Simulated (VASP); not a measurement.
Write the native input for VASP 6.6.1 that does the following.

| Quantity | Value |
| --- | --- |
| Task | single point |
| Functional | PBE |
| Potentials or basis | VASP PAW PBE potentials, release 64 (Cs_sv_GW, H_GW) |
| Cutoff | 450 eV |
| k mesh | 4 × 4 × 4 |
| Occupations | gaussian, width 0.02 eV |
| Spin | no spin polarisation |
| Further INCAR settings | ALGO = Normal; EDIFF = 1e-06 |

The structure of CsH lies in POSCAR:

```
CsH
1.0
    0.0000000000      3.1880000000      3.1880000000
    3.1880000000      0.0000000000      3.1880000000
    3.1880000000      3.1880000000      0.0000000000
Cs H
1 1
Direct
    0.0000000000      0.0000000000      0.0000000000
    0.5000000000      0.5000000000      0.5000000000
```

The input as run:

INCAR

```
SYSTEM = CsH
PREC = Accurate
ENCUT = 450
EDIFF = 1E-6
ISMEAR = 0
SIGMA = 0.02
LREAL = .False.
LASPH = .True.
NELM = 100
ALGO = Normal
ISIF = 2
LWAVE = .False.
LCHARG = .True.
GGA = PE
LELF = .True.
LVHAR = .True.
```

KPOINTS

```
regular mesh
0
Gamma
  4 4 4
  0 0 0
```

Potentials or basis: VASP PAW PBE potentials, release 64 (Cs_sv_GW, H_GW).

Command:

```sh
$ cat potpaw_PBE.64/Cs_sv_GW/POTCAR potpaw_PBE.64/H_GW/POTCAR > POTCAR
$ mpirun -np 1 vasp_std > vasp.out
```

Results of the run:

```
Pressure               : 0.1 GPa
Band gap on the k mesh : 2.33 eV, direct
```

Caveat: the k mesh is coarse (spacing up to 0.43 Å⁻¹), so the values aren't converged; spin-orbit coupling is left out, which moves the levels of the heavy elements.

It took 7.8 s on 1 thread of Intel(R) Xeon(R) Platinum 8488C (Sapphire Rapids), with other jobs on the host, peak memory 0.18 GiB.
